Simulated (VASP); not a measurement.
Here is a VASP 6.6.1 calculation.

The input INCAR:

```
SYSTEM = TePb
  PREC = Accurate
  ENCUT = 500
  EDIFF = 1E-6
  ISMEAR = 0
  SIGMA = 0.01
  LREAL = .FALSE.
  LASPH = .TRUE.
  NELM = 120
  ALGO = Normal
  ISIF = 2
  LWAVE = .FALSE.
  LCHARG = .FALSE.
  GGA = PE
  NBANDS = 17
  GGA_COMPAT = .FALSE.
```

KPOINTS

```
regular mesh
0
G
  8 8 8
  0 0 0
```

POSCAR

```
TePb
1.0
    0.0000000000      3.2678555508      3.2678555508
    3.2678555508      0.0000000000      3.2678555508
    3.2678555508      3.2678555508      0.0000000000
Te Pb
1 1
Direct
    0.5000000000      0.5000000000      0.5000000000
    0.0000000000      0.0000000000      0.0000000000
```

Potentials or basis: VASP PAW PBE potentials, release 64 (Te, Pb_d).

Command:

```bash
$ cat potpaw_PBE.64/Te/POTCAR potpaw_PBE.64/Pb_d/POTCAR > POTCAR
$ mpirun -np 1 vasp_std > vasp.out
```

Q: Estimate the band gap on the k mesh.

A: 0.80 eV.

Q: Predict the pressure.

A: 0.6 GPa.

Caveat: spin-orbit coupling is left out, which moves the levels of the heavy elements.

**Experimental background.**

A printed reference work, monograph reports, for a bulk crystal of TePb at 4.2 K: band gap 0.19 eV (direct).

Measured gap of TePb: 0.19 eV (direct; 4.2 K; a printed reference work, monograph). This calculation gives 0.80 eV (+0.61 eV). Spin-orbit coupling on Pb, Te is left out. The value is that of PBE on a finite k mesh, which can miss the band edges, without temperature or zero-point motion.

The PBE single point behind this (2 atoms in its input) took 27 s (wall time) on one MPI rank of AMD EPYC 7R13 (Zen 3). The host was shared with other jobs, which can slow a run.
